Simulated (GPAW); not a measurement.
Crystal: AlAs.

```
As Al
1.0
     0.00000    2.83040    2.83040
     2.83040    0.00000    2.83040
     2.83040    2.83040    0.00000
As Al
1 1
Cartesian
  4.2456 4.2456 4.2456
  0.0000 0.0000 0.0000
```

Base run:

```yaml
Program: GPAW 26.7.0
Functional: RPBE
Potentials_or_basis: the program's PAW data sets (release 1.2.1) made for this functional
Cutoff: 400 eV
Basis: pw
k_mesh: 7 × 7 × 7
Occupations: fermi-dirac, width 0.001 eV
Spin: no spin polarisation
```

Its results: band gap on the k mesh 1.62 eV, indirect (least direct gap 2.19 eV); electronic dielectric tensor (diagonal) 8.24.

Question: The run is repeated on the same cell with these changes: functional from RPBE to LDA. What comes out?

Answer: Band gap on the k mesh 1.45 eV, indirect (least direct gap 1.87 eV); electronic dielectric tensor (diagonal) 8.89.

Caveats: the long-wavelength limit can be off by a per cent or two.

A k mesh can miss the band edges.

Cost: of two timed runs behind this (inputs of 2 atoms), the shorter took 99 s of wall time and the longer 1.7 min, on one thread of Arm Neoverse V1. The hosts were shared, so the times are rough.
